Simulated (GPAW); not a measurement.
The system is TiS.

```
Ti S
1.0
     3.26717    0.00000    0.00000
    -1.63359    2.82945    0.00000
     0.00000    0.00000    3.21706
Ti S
1 1
Direct
  0.66667 0.33333 0.00000
  0.00000 0.00000 0.50000
```

The cell comes from a database or a generator and needn't be the stable form of this composition.

Base run:

- Program: GPAW 26.7.0
- Functional: PBEsol
- Potentials or basis: PAW data sets generated in the run's folder for this functional
- Cutoff: 600 eV
- Basis: pw
- k mesh: 9 × 9 × 8
- Occupations: gaussian, width 0.1 eV
- Spin: no spin polarisation

Its results: band gap on the k mesh none (metal or under the smearing width); pressure -5.4 GPa.

Q: The run is repeated on the same cell with these changes: functional from PBEsol to LDA; potentials or basis from PAW data sets generated in the run's folder for this functional to the program's PAW data sets (release 1.2.1) made for this functional. What comes out?

A: Band gap on the k mesh none (metal or under the smearing width); pressure -9.1 GPa.

Wall-clock times with 2 atoms in the input: LDA single point, 28 s; PBEsol single point, 32 s. They ran on one thread of Arm Neoverse N1. This isn't a like-for-like benchmark. The hosts were shared, so the times are rough.
